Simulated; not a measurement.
Crystal: TiO.

```xyz
2
Lattice="3.0310 0.0000 0.0000 -1.5155 2.6249 0.0000 0.0000 0.0000 3.2377" Properties=species:S:1:pos:R:3 pbc="T T T"
Ti    1.5155    0.8750    0.0000
O     0.0000    0.0000    1.6188
```

- Program: an electronic-structure code
- Task: single point
- Functional: PBEsol
- Potentials or basis: built-in PAW
- Cutoff: 420 eV (not typed: the program's choice for these potentials)
- k mesh: 10 × 10 × 8
- Occupations: fermi-dirac, width 0.05 eV
- Spin: no spin polarisation

On this cell: pressure -40.4 GPa; largest force under 0.003 eV/Å; band gap on the k mesh none (metal or under the smearing width).

The same run follows on a disturbed copy (atoms moved at random, drawn with an rms of 0.05 Å):

```xyz
2
Lattice="3.0310 0.0000 0.0000 -1.5155 2.6249 0.0000 0.0000 0.0000 3.2377" Properties=species:S:1:pos:R:3 pbc="T T T"
Ti    1.4977    0.9271   -0.0247
O     0.0125   -0.0104    1.6177
```

What does the disturbed cell give?

The energy (extrapolated to zero smearing) moves by +1.7 meV/atom; pressure -40.2 GPa; largest force 0.107 eV/Å; band gap on the k mesh 0.15 eV, direct.

Forces in eV/Å, atoms in the order of the input:
```
Ti   0.050 -0.093 -0.015
O   -0.050  0.093  0.015
```

Stress tensor (GPa, compression positive):
```
-31.79  -0.99   0.05
 -0.99 -35.35  -0.13
  0.05  -0.13 -53.36
```

Caveats: the PAW data sets come from PBE, with cores solved anew for the run's functional, which leaves a small shift of forces and pressure; the pressure on the cell as given is tens of GPa (some runs); semilocal functionals often make such compounds metallic where correlation or magnetic order opens a gap, which also shifts bond lengths (some runs); the cell as given lies far from equilibrium (some runs).

A k mesh can miss the band edges.

Timing: of two timed runs behind this (PBEsol single point; inputs of 2 atoms), the shorter took 2.6 s of wall time and the longer 7.8 s, on one thread of Intel Xeon at 2.3 GHz. Launch command: `dft run input.yaml --threads 1 --pin off --max-ram 3584MiB --backend cpu --events-out ev --progress --plain --runs-dir out`. The hosts were shared, so the times are rough. The program was a development build.
